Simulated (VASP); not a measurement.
# WO3 (Pm-3m) in VASP: notebook, part 2 of 4

VASP 6.6.1. The steps go on from the part before.

**3. Electric field gradients, PBE**

Contents of INCAR:

```
SYSTEM = WO3
PREC = Accurate ; ENCUT = 520
EDIFF = 1E-8 ; ISMEAR = 0
SIGMA = 0.02 ; LREAL = .FALSE.
LASPH = .TRUE. ; NELM = 60
ALGO = Normal ; ISIF = 2
LWAVE = .FALSE. ; LCHARG = .FALSE.
GGA = PE ; LEFG = .TRUE.
```

Contents of KPOINTS:

```
Automatic mesh
0
G
  7 7 7
  0 0 0
```

Contents of POSCAR:

```
WO3
1.0
    3.8062047500      0.0000000000      0.0000000000
    0.0000000000      3.8062047500      0.0000000000
    0.0000000000      0.0000000000      3.8062047500
W O
1 3
Direct
    0.0000000000      0.0000000000      0.0000000000
    0.5000000000      0.0000000000      0.0000000000
    0.0000000000      0.5000000000      0.0000000000
    0.0000000000      0.0000000000      0.5000000000
```

Potentials or basis: VASP PAW PBE potentials, release 64 (W_sv, O).

The run is started by

```sh
$ cat potpaw_PBE.64/W_sv/POTCAR potpaw_PBE.64/O/POTCAR > POTCAR
$ mpirun -np 1 vasp_std > vasp.out
```

OUTCAR:

```text
SYSTEM = WO3
   PREC = Accurate
   ENCUT = 520
   EDIFF = 1E-8
   ISMEAR = 0
   LREAL = .FALSE.
   LASPH = .TRUE.
   NELM = 60
   ISIF = 2
   GGA = PE

 ion  position               nearest neighbor table
   1  0.000  0.000  0.000-   2 1.90   3 1.90   4 1.90   4 1.90   3 1.90   2 1.90
   2  0.500  0.000  0.000-   1 1.90   1 1.90
   3  0.000  0.500  0.000-   1 1.90   1 1.90
   4  0.000  0.000  0.500-   1 1.90   1 1.90

  LATTYP: Found a simple cubic cell.
 ALAT       =     3.8062047500

  Lattice vectors:

 A1 = (   3.8062047500,   0.0000000000,   0.0000000000)
 A2 = (   0.0000000000,   3.8062047500,   0.0000000000)
 A3 = (   0.0000000000,   0.0000000000,   3.8062047500)

Analysis of symmetry for initial positions (statically):
=====================================================================
 Subroutine PRICEL returns:
 Original cell was already a primitive cell.

 Routine SETGRP: Setting up the symmetry group for a
 simple cubic supercell.

 Subroutine GETGRP returns: Found 48 space group operations
 (whereof 48 operations were pure point group operations)
 out of a pool of 48 trial point group operations.

The static configuration has the point symmetry O_h .

Analysis of symmetry for dynamics (positions and initial velocities):
=====================================================================
 Subroutine PRICEL returns:
 Original cell was already a primitive cell.

 Routine SETGRP: Setting up the symmetry group for a
 simple cubic supercell.

 Subroutine GETGRP returns: Found 48 space group operations
 (whereof 48 operations were pure point group operations)
 out of a pool of 48 trial point group operations.

The dynamic configuration has the point symmetry O_h .

 Subroutine INISYM returns: Found 48 space group operations
 (whereof 48 operations are pure point group operations),
 and found     1 'primitive' translations

----------------------------------------------------------------------------------------

                                     Primitive cell

  volume of cell :      55.1412

  direct lattice vectors                    reciprocal lattice vectors
     3.806204750  0.000000000  0.000000000     0.262728903  0.000000000  0.000000000
     0.000000000  3.806204750  0.000000000     0.000000000  0.262728903  0.000000000
     0.000000000  0.000000000  3.806204750     0.000000000  0.000000000  0.262728903

  length of vectors
     3.806204750  3.806204750  3.806204750     0.262728903  0.262728903  0.262728903

  position of ions in fractional coordinates (direct lattice)
     0.000000000  0.000000000  0.000000000
     0.500000000  0.000000000  0.000000000
     0.000000000  0.500000000  0.000000000
     0.000000000  0.000000000  0.500000000

  ion indices of the primitive-cell ions
   primitive index   ion index
                 1           1
                 2           2
                 3           3
                 4           4
[... 79 lines left out ...]
   NUPDOWN=      -1.0000    fix difference up-down
   EMIN   =  10.00;   EMAX   =-10.00  energy-range for DOS
   EFERMI =   0.00;   METHOD = LEGACY
   ISMEAR =     0;   SIGMA  =   0.02  broadening in eV -4-tet -1-fermi 0-gaus
   EFERMI_NEDOS =   21; number of points for ismear=-14 and -15
   IALGO  =     38    algorithm
   IMIX   =      4    mixing-type and parameters
     AMIX     =   0.40;   BMIX     =  1.00
     AMIX_MAG =   1.60;   BMIX_MAG =  1.00
  volume/ion in A,a.u.               =      13.79        93.03
  Fermi-wavevector in a.u.,A,eV,Ry     =   1.365524  2.580466 25.370183  1.864656
  Thomas-Fermi vector in A             =   2.491745
   LORBIT       =      0    0 simple, 1 ext, 2 COOP (PROOUT), +10 PAW based schemes
   GGA     = PE    functional components
   LHFCALC =     F    Hartree Fock is set to
   AEXX    =    0.0000 exact exchange contribution
   IVDW    =     0    specifies the selected vdW correction
   LEPSILON=     F    determine dielectric tensor
   LRPA    =     F    only Hartree local field effects (RPA)
 non-spin polarized calculation
 Gauss-broadening in eV      SIGMA  =   0.02
  energy-cutoff  :      520.00
  volume of cell :       55.14
 maximum number of plane-waves:      1503
   NGX = 15   NGY = 15   NGZ = 15

 number of electron      31.9999981 magnetization

 Free energy of the ion-electron system (eV)
  ---------------------------------------------------
  ext. energy  EPLUGINS =         0.00000000
  ---------------------------------------------------
  free energy    TOTEN  =       -36.31744274 eV

  energy without entropy =      -36.31744274  energy(sigma->0) =      -36.31744274

 E-fermi :   1.8302     XC(G=0):  -9.7136

 val. band max:        1.5662959341   @ k =   0.4286   0.4286   0.4286
 cond. band min:       2.2543282956   @ k =   0.0000   0.0000   0.0000
 fundamental gap:      0.6880323615
 Fermi energy:         1.8301976253

 k-point     1 :       0.0000    0.0000    0.0000
  band No.  band energies     occupation
      1     -73.2543      2.00000
      2     -37.4198      2.00000
      3     -37.4198      2.00000
      4     -37.4198      2.00000
      5     -16.8173      2.00000
      6     -16.0348      2.00000
[... 449 lines left out ...]
     19       6.9479      0.00000
     20      10.9596      0.00000

------------------------ aborting loop because EDIFF is reached ----------------------------------------

  FORCE on cell =-STRESS in cart. coord.  units (eV):
  Direction    XX          YY          ZZ          XY          YZ          ZX
  --------------------------------------------------------------------------------------
  -------------------------------------------------------------------------------------
  Total        1.8654189      1.8654189      1.8654189      0.0000000      0.0000000     -0.0000000
  in kB       54.2014017     54.2014017     54.2014017      0.0000000      0.0000000     -0.0000000
  external PRESSURE =      54.2014017 kB  Pullay stress =       0.0000000 kB

 VOLUME and BASIS-vectors are now :
 -----------------------------------------------------------------------------
  energy-cutoff  :      520.00
  volume of cell :       55.14
      direct lattice vectors                 reciprocal lattice vectors
     3.806204750  0.000000000  0.000000000     0.262728903  0.000000000  0.000000000
     0.000000000  3.806204750  0.000000000     0.000000000  0.262728903  0.000000000
     0.000000000  0.000000000  3.806204750     0.000000000  0.000000000  0.262728903

 POSITION                                       TOTAL-FORCE (eV/Angst)
 -----------------------------------------------------------------------------------
      0.00000      0.00000      0.00000         0.000000      0.000000      0.000000
      1.90310      0.00000      0.00000         0.000000      0.000000      0.000000
      0.00000      1.90310      0.00000         0.000000      0.000000      0.000000
      0.00000      0.00000      1.90310         0.000000      0.000000      0.000000
 -----------------------------------------------------------------------------------
    total drift:                               -0.000000      0.000000     -0.000000

  FREE ENERGIE OF THE ION-ELECTRON SYSTEM (eV)
  ---------------------------------------------------
  free  energy   TOTEN  =       -36.3174427402 eV

  energy  without entropy=      -36.3174427402  energy(sigma->0) =      -36.31744274

 Electric field gradients (V/A^2)
---------------------------------------------------------------------
 ion       V_xx      V_yy      V_zz      V_xy      V_xz      V_yz
---------------------------------------------------------------------
   1       0.000     0.000    -0.000     0.000     0.000    -0.000
   2      28.235   -14.118   -14.118    -0.000     0.000     0.000
   3     -14.118    28.235   -14.118    -0.000    -0.000    -0.000
   4     -14.118   -14.118    28.235     0.000     0.000    -0.000
---------------------------------------------------------------------

 Electric field gradients after diagonalization (V/A^2)
 (convention: |V_zz| > |V_xx| > |V_yy|)
----------------------------------------------------------------------
 ion       V_xx      V_yy      V_zz     asymmetry (V_yy - V_xx)/ V_zz
----------------------------------------------------------------------
   1       0.000     0.000    -0.000       0.160
   2     -14.118   -14.118    28.235       0.000
   3     -14.118   -14.118    28.235       0.000
   4     -14.118   -14.118    28.235       0.000
----------------------------------------------------------------------

           NMR quadrupolar parameters

 Cq : quadrupolar parameter    Cq=e*Q*V_zz/h
 eta: asymmetry parameters     (V_yy - V_xx)/ V_zz
 Q  : nuclear electric quadrupole moment in mb (millibarn)
----------------------------------------------------------------------
 ion       Cq(MHz)       eta       Q (mb)
----------------------------------------------------------------------
   1      -0.000       0.160       1.000
   2       0.068       0.000       1.000
   3       0.068       0.000       1.000
   4       0.068       0.000       1.000
----------------------------------------------------------------------
```

OSZICAR:

```text
N       E                     dE             d eps       ncg     rms          rms(c)
DAV:   1     0.303600342846E+03    0.30360E+03   -0.17751E+04   800   0.165E+03
DAV:   2    -0.268338704251E+02   -0.33043E+03   -0.31733E+03  1068   0.449E+02
DAV:   3    -0.454708261689E+02   -0.18637E+02   -0.18489E+02   940   0.108E+02
DAV:   4    -0.457422086925E+02   -0.27138E+00   -0.27126E+00   884   0.144E+01
DAV:   5    -0.457463629413E+02   -0.41542E-02   -0.41540E-02   924   0.187E+00    0.475E+01
DAV:   6    -0.367443754450E+02    0.90020E+01   -0.44618E+01   968   0.602E+01    0.116E+01
DAV:   7    -0.365000761212E+02    0.24430E+00   -0.41071E+00   916   0.174E+01    0.118E+01
DAV:   8    -0.363798998337E+02    0.12018E+00   -0.95584E-01   932   0.107E+01    0.366E+00
DAV:   9    -0.363174689026E+02    0.62431E-01   -0.14862E-01   892   0.414E+00    0.409E-01
DAV:  10    -0.363176317806E+02   -0.16288E-03   -0.10969E-02   916   0.107E+00    0.407E-01
DAV:  11    -0.363174294944E+02    0.20229E-03   -0.14750E-03   908   0.433E-01    0.526E-02
DAV:  12    -0.363174453966E+02   -0.15902E-04   -0.83052E-05   996   0.830E-02    0.182E-02
DAV:  13    -0.363174426936E+02    0.27031E-05   -0.11087E-05   936   0.299E-02    0.238E-03
DAV:  14    -0.363174427538E+02   -0.60192E-07   -0.64301E-07   892   0.758E-03    0.222E-03
DAV:  15    -0.363174427335E+02    0.20230E-07   -0.59271E-08   944   0.282E-03    0.110E-04
DAV:  16    -0.363174427402E+02   -0.66807E-08   -0.40388E-09   520   0.644E-04
   1 F= -.36317443E+02 E0= -.36317443E+02  d E =-.638450E-79
```

Wall time 21 s (1 thread of Intel Xeon Platinum 8259CL at 2.50GHz (Skylake/Cascade Lake), shared host); peak memory 0.16 GiB.

Results:

```
Free energy            : -36.3174 eV
Pressure               : 5.4 GPa
Band gap on the k mesh : 0.69 eV, indirect (least direct gap 1.69 eV)
```

Levels at points of the mesh, in eV from the valence-band top:
| k point | band 14 | band 15 | band 16 | band 17 | band 18 | band 19 |
| --- | --- | --- | --- | --- | --- | --- |
| (0.00, 0.00, 0.00) | -1.00 | -1.00 | -1.00 | 0.69 | 0.69 | 0.69 |

Electric field gradients, principal values (V/Å²):
| atom | Vxx | Vyy | Vzz |
| --- | --- | --- | --- |
| 1 W | 0.000 | 0.000 | 0.000 |
| 2 O | -14.118 | -14.118 | 28.235 |
| 3 O | -14.118 | -14.118 | 28.235 |
| 4 O | -14.118 | -14.118 | 28.235 |

Caveat: spin-orbit coupling is left out, which moves the levels of the heavy elements; an odd mesh through Γ misses points on the zone boundary, where band edges often lie. As with any semilocal functional, this PBE gap is likely too small.

(Continued in part 3 of 4.)
